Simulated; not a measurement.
Runs of the program on Ti2Ag. It takes space group I4/mmm (No. 139, tetragonal). The conventional cell has a = 2.945 Å, b = 2.945 Å, c = 11.824 Å, α = 90.00°, β = 90.00°, γ = 90.00°. Ag (site symmetry 4/mmm) has 8 Ti at 2.91 Å and 4 Ag at 2.95 Å as nearest neighbours. Around Ti (site symmetry 4mm) lie 8 Ti at 2.79 to 2.95 Å and 4 Ag at 2.91 Å. The cell comes from a database or a generator and needn't be the stable form of this composition.

```tsv
level	cutoff (eV)	gap on the mesh (eV)	pressure (GPa)	relaxed volume (Å³/atom)
BLYP	420	none	0.0	18.09
r2SCAN	500	none	0.0	17.08
LDA	420	none	0.0	16.00
RPBE	420	none	0.0	(a)
PBEsol	420	none	0.0	16.60
revPBE	420	none	0.0	(b)
```

Alike in all rows: task relaxation of cell and atoms; potentials or basis built-in PAW; no spin polarisation; cell relaxed; k mesh 13 × 13 × 13; smearing fermi-dirac 0.05 eV.

Question: Fill in the values left out.

Answer: (a) 17.93; (b) 17.77.

Caveats: the plane-wave basis is chosen anew once the cell has moved, so the energies of steps on either side of that aren't comparable; the PAW data sets come from PBE, with cores solved anew for the run's functional, which leaves a small shift of forces and pressure.

A k mesh can miss the band edges, and the runs leave out spin-orbit coupling on Ag.

A gap of «none» marks a metal or a gap under the smearing width.

Runs at the PBE level aren't shown here.

Wall time of the runs with 3 atoms in the input: revPBE cell relaxation, 1.7 min; RPBE cell relaxation, 1.7 min; PBEsol cell relaxation, 1.9 min; LDA cell relaxation, 2 min; BLYP cell relaxation, 2.2 min; r2SCAN cell relaxation, 2.3 min. They ran on 2 threads of Intel Xeon at 2.5 GHz (Skylake/Cascade Lake). The times give a sense of scale, and aren't a controlled comparison. The hosts were shared, so the times are rough. The program was a development build.
